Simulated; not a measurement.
## VS: one input, then a changed one

The cell comes from COD entry 1010579, which wasn't checked; take it as a given geometry. It is an old determination, and later ones may differ.

First run: DFT, PBEsol, PAW with the program's default frozen-core files, scalar-relativistic.

Command: `dft run input.yaml --threads 1 --pin off --max-ram 6144MiB --backend cpu --events-out ev --progress --plain --runs-dir out` The run took 59 s on 1 thread of Intel(R) Xeon(R) Platinum 8488C (Sapphire Rapids), on a shared host, peak memory 0.54 GiB.

```yaml
crystal:
  lattice:
    - [3.34, 0.0, 0.0]
    - [-1.67, 2.8925248486, 0.0]
    - [0.0, 0.0, 5.785]
  atoms:
    - { symbol: V, position: [0.0, 0.0, 0.0], spin: 1.5 }
    - { symbol: V, position: [0.0, 0.0, 0.5], spin: 1.5 }
    - { symbol: S, position: [0.3333333333, 0.6666666667, 0.25] }
    - { symbol: S, position: [0.6666666667, 0.3333333333, 0.75] }
magnetization:
  spin_polarized: true
kpoints:
  mp_grid: { grid: [11, 11, 6] }
scf:
  occupations: { method: fermi_dirac, width: 0.05 }
hamiltonian:
  xc: pbesol
  pseudopotentials: { kind: paw }
output:
  forces: true
  stress: true
  efg: { contact_densities: true }
relax:
  f_tol: 0.005
  max_steps: 80
  cell: {}
```

Result: converged; relaxed volume 12.764 Å³/atom; moment 0.00 μB; 54 SCF iterations in all.

The input is then changed:

```diff
@@ -15,4 +15,5 @@
 scf:
   occupations: { method: fermi_dirac, width: 0.05 }
+  convergence: { dr2_threshold: 1.0e-11 }
 hamiltonian:
   xc: pbesol
```

(1) Predict the outcome of the changed run.

Results:

(1) It converged; energy at zero smearing 0.0 meV/atom from the first run; relaxed volume 12.764 Å³/atom; moment 0.00 μB; 66 SCF iterations in all.
